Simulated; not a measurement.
# Does relaxation matter for the field gradients of ZnF2 with Se replacing F?

Start: a supercell of ZnF2 (space group Pbcn) built from a computed structure from the Materials Project (it need not be an observed phase), with all atoms left at the host's positions.

```
Zn Se F
1.0
     0.00000    5.65624    5.14289
     4.68135    0.00000    5.14289
     4.68135    5.65624    0.00000
Zn Se F
8 1 15
Direct
  0.45631 0.29369 0.20631
  0.95631 0.79369 0.70631
  0.54369 0.70631 0.29369
  0.04369 0.20631 0.79369
  0.04369 0.20631 0.29369
  0.54369 0.70631 0.79369
  0.45631 0.29369 0.70631
  0.95631 0.79369 0.20631
  0.98029 0.10030 0.63118
  0.48029 0.60030 0.13118
  0.78823 0.13118 0.10030
  0.28823 0.63118 0.60030
  0.35030 0.23029 0.53823
  0.85030 0.73029 0.03823
  0.38118 0.03823 0.23029
  0.88118 0.53823 0.73029
  0.11882 0.46177 0.26971
  0.61882 0.96177 0.76971
  0.14970 0.26971 0.96177
  0.64970 0.76971 0.46177
  0.71177 0.36882 0.39970
  0.21177 0.86882 0.89970
  0.51971 0.39970 0.86882
  0.01971 0.89970 0.36882
```

Sites (sets of like atoms) are named by element and the number of their first atom in this list.

Level of theory: DFT, PBE, plane waves and PAW, scalar-relativistic, 420 eV cutoff, Γ-centred 3×3×3 k-points, Fermi–Dirac smearing 0.01 eV, cell charge -1.

The largest force at the start is 5.1 eV/Å. Relaxing the ions at fixed cell moves them by 0.569 Å at most (atom 9, Se) and 0.222 Å rms.

```json
{"site": "Zn1", "atom": "1", "moved (Å)": "0.070", "first shell before": "6 F at 1.99–2.08 Å", "first shell after": "6 F at 1.97–2.10 Å", "V_zz before (10²¹ V/m²)": "-1.01", "η before": "0.09"}
{"site": "Zn2", "atom": "2", "moved (Å)": "0.142", "first shell before": "5 F at 1.99–2.08 Å, 1 Se at 2.04 Å", "first shell after": "5 F at 1.94–2.43 Å, 1 Se at 2.28 Å", "V_zz before (10²¹ V/m²)": "-7.87", "η before": "0.32"}
{"site": "Zn3", "atom": "3", "moved (Å)": "0.100", "first shell before": "6 F at 1.99–2.08 Å", "first shell after": "6 F at 1.96–2.10 Å", "V_zz before (10²¹ V/m²)": "-1.13", "η before": "0.66"}
{"site": "Zn4", "atom": "4", "moved (Å)": "0.192", "first shell before": "1 Se at 1.99 Å, 5 F at 1.99–2.08 Å", "first shell after": "5 F at 1.97–2.21 Å, 1 Se at 2.29 Å", "V_zz before (10²¹ V/m²)": "-8.14", "η before": "0.14"}
{"site": "Zn6", "atom": "6", "moved (Å)": "0.084", "first shell before": "6 F at 1.99–2.08 Å", "first shell after": "6 F at 1.93–2.12 Å", "V_zz before (10²¹ V/m²)": "-1.03", "η before": "0.66"}
{"site": "Zn7", "atom": "7", "moved (Å)": "0.301", "first shell before": "6 F at 1.99–2.08 Å", "first shell after": "6 F at 1.98–2.22 Å, 1 Se at 2.53 Å", "V_zz before (10²¹ V/m²)": "-0.98", "η before": "0.47"}
{"site": "Zn8", "atom": "8", "moved (Å)": "0.041", "first shell before": "6 F at 1.99–2.08 Å", "first shell after": "6 F at 1.95–2.07 Å", "V_zz before (10²¹ V/m²)": "-1.23", "η before": "0.33"}
{"site": "Se", "atom": "9", "moved (Å)": "0.569", "first shell before": "3 Zn at 1.99–2.08 Å", "first shell after": "4 Zn at 2.28–2.53 Å", "V_zz before (10²¹ V/m²)": "-15.23", "η before": "0.27"}
{"site": "F13", "atom": "13", "moved (Å)": "0.133", "first shell before": "3 Zn at 1.99–2.08 Å", "first shell after": "3 Zn at 1.98–2.11 Å", "V_zz before (10²¹ V/m²)": "7.94", "η before": "0.93"}
{"site": "F16", "atom": "16", "moved (Å)": "0.140", "first shell before": "3 Zn at 1.99–2.08 Å", "first shell after": "3 Zn at 1.94–2.12 Å", "V_zz before (10²¹ V/m²)": "-7.85", "η before": "0.34"}
{"site": "F18", "atom": "18", "moved (Å)": "0.287", "first shell before": "3 Zn at 1.99–2.08 Å", "first shell after": "3 Zn at 1.93–2.43 Å", "V_zz before (10²¹ V/m²)": "7.86", "η before": "0.96"}
{"site": "F21", "atom": "21", "moved (Å)": "0.404", "first shell before": "3 Zn at 1.99–2.08 Å", "first shell after": "3 Zn at 2.02–2.10 Å", "V_zz before (10²¹ V/m²)": "-8.39", "η before": "0.54"}
{"site": "F22", "atom": "22", "moved (Å)": "0.042", "first shell before": "3 Zn at 1.99–2.08 Å", "first shell after": "3 Zn at 2.01–2.04 Å", "V_zz before (10²¹ V/m²)": "-8.20", "η before": "0.85"}
```

Task: What are V_zz and η after the relaxation?

Result: 

| site | atom | V_zz after | η after | change of V_zz |
| --- | --- | --- | --- | --- |
| Zn1 | 1 | -1.60 | 0.27 | – |
| Zn2 | 2 | -7.17 | 0.39 | +0.70 |
| Zn3 | 3 | -2.62 | 0.50 | -1.49 |
| Zn4 | 4 | -6.13 | 0.53 | +2.01 |
| Zn6 | 6 | 3.42 | 0.99 | – |
| Zn7 | 7 | 1.96 | 0.26 | – |
| Zn8 | 8 | 2.82 | 0.42 | – |
| Se | 9 | -6.64 | 0.98 | – |
| F13 | 13 | -7.90 | 0.66 | – |
| F16 | 16 | -8.53 | 0.21 | -0.68 |
| F18 | 18 | 9.06 | 0.32 | +1.20 |
| F21 | 21 | -7.09 | 0.38 | +1.30 |
| F22 | 22 | -7.73 | 0.44 | +0.47 |

The largest change of V_zz along a kept axis is on Zn4, from -8.14 to -6.13. The whole tensor moves most on Se, by 12.23 along its most changed direction. In per cent, |V_zz| changes by -25 to +132 on Zn, -15 to +15 on F (all sites that start above 0.5, bar those whose gradient vanishes or changes sign or whose main axis turns by over 40°). Where |V_zz| stays above 0.1 and the axes keep their order, η moves most on F18, from 0.96 to 0.32. On F16 V_xx and V_yy change places (or their axes turn by over 50°), so the two values of η hide a larger change. On Se, F13, Zn8, Zn6, Zn1, Zn7 the largest principal value lies along another axis in the second run, so the two V_zz can't be compared directly. The table leaves out 11 of the 24 sites, with |V_zz| up to 9.48; their tensors move by 2.21 at most along any direction. The statements above cover all sites. The host's own positions weren't relaxed first, so part of the change far from the defect can be the host's relaxation.

The defect repeats with the cell of 24 atoms, so it feels its images: sites between two images don't show the values beside a lone defect, and zeros or small values of η there can come from the images' arrangement. F and Zn carry a gradient in the pure host already, so the values there aren't the defect's effect alone. A uniform background compensates the cell's charge.
Before: The cell keeps the host's lattice, where the PBE pressure is 19 GPa (in a charged cell this depends on the convention for the mean potential). The neighbours have not yet relaxed around the defect (largest force 5.1 eV/Å), so the values at and beside it are those of a strained start, not of the defect in a real crystal.
After: The cell keeps the host's lattice, where the PBE pressure is 13 GPa (in a charged cell this depends on the convention for the mean potential).

Cost: of two timed runs behind this (inputs of 24 atoms), the shorter took 1.7 min of wall time and the longer 8.9 min, on one thread of Arm Neoverse V2. Launch command: `dft run input.yaml --threads 1 --pin off --max-ram 3072MiB --backend cpu --events-out ev --progress --plain --runs-dir out`. The machines were shared, and the program was a development build.
